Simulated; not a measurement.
**TiTe2: equation of state with LDA**

TiTe2:

```
Te Ti
1.0
     3.77700    0.00000    0.00000
    -1.88850    3.27098    0.00000
     0.00000    0.00000    6.49800
Te Ti
2 1
Direct
  0.33333 0.66667 0.73720
  0.66667 0.33333 0.26280
  0.00000 0.00000 0.00000
```

```
Program             : unnamed code
Task                : equation of state
Functional          : LDA
Potentials or basis : JTH PAW LDA
Cutoff              : 1230 eV
Density cutoff      : 6150 eV
k mesh              : 8 × 8 × 4
Occupations         : fermi-dirac, width 0.05 eV
Spin                : no spin polarisation
```

| Quantity | Value |
| --- | --- |
| Equilibrium volume | 25.22 Å³/atom (rough: see the caveat) |
| Bulk modulus at fixed shape and positions | 75 GPa (rough) |

Energy against volume, from the lowest point:
```tsv
volume (Å³/atom)	energy (meV/atom)
25.154	0.00
25.689	1.93
26.225	8.70
26.760	19.78
27.295	34.74
27.830	53.16
28.365	74.68
```

All runs of the series together: 48 s on 2 threads of Arm Neoverse V1, on a shared host.

Caveat: the minimum lies near or beyond the end of the volumes run; the cell was scaled at fixed shape and fractional positions, which overstates the stiffness of a crystal with free parameters, most of all of layers and chains. Spin-orbit coupling is left out, which matters for the levels of Te.
